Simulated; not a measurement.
## 87Rb nuclear quadrupole resonance in KRbTi₄P₆O₂₄

Cell: a Materials Project structure (computed, not necessarily an observed phase).

Space group R-3:H (No. 148); a = 8.4552, c = 23.6106 Å, γ = 120.00°.

```
site  Wyckoff  site symmetry       x       y       z
   K       3a            -3.  0.0000  0.0000  0.0000
  Rb       3b            -3.  0.0000  0.0000  0.5000
 Ti3       6c             3.  0.0000  0.0000  0.6503
 Ti4       6c             3.  0.0000  0.0000  0.1502
   P      18f              1  0.0521  0.3857  0.4166
 O13      18f              1  0.5439  0.7255  0.4682
 O16      18f              1  0.8487  0.0592  0.3016
 O25      18f              1  0.8005  0.8312  0.3997
 O28      18f              1  0.3638  0.4983  0.5669
```

One atom of each set is listed; the run and its k-mesh use a cell of 36 atoms with edges of 9.26, 9.26, 9.26 Å.

Level of theory: DFT, PBE, plane waves and PAW, scalar-relativistic, 420 eV cutoff, Γ-centred 3×3×3 k-points, Fermi–Dirac smearing 0.02 eV.

87Rb: I = 3/2, Q = 133.5 mb (year-2017 value). Static lattice, zero field.

Task: Predict the zero-field 87Rb lines of each site.

Result: For I = 3/2 there is one line, ν = (|C_Q|/2)(1 + η²/3)^½.

| site | atoms | V_zz (10²¹ V/m²) | C_Q (MHz) | η | line frequencies (MHz) |
| --- | --- | --- | --- | --- | --- |
| Rb | 1 | -8.05 | -26.0 | 0.00 | 13.0 |

Task: And for 85Rb (I = 5/2, Q = 276.0 mb) on Rb?

Result: C_Q scales with Q to -53.7 MHz, with lines at 8.06, 16.1 MHz.

An axis of threefold or higher order runs through Rb, so V_zz lies along it and η is zero.

Without spin–orbit coupling (the program notes it for Rb) the gradients can shift by some per cent, and by up to a factor of two, as the program warns.

Time and hardware: the run behind this (36 atoms in its input) took 61 s (wall time) on one thread of Arm Neoverse V2. Command: `dft run input.yaml --threads 1 --pin off --max-ram 2560MiB --backend cpu --events-out ev --progress --plain --runs-dir out`. The host was shared with other jobs. The program was a development build.
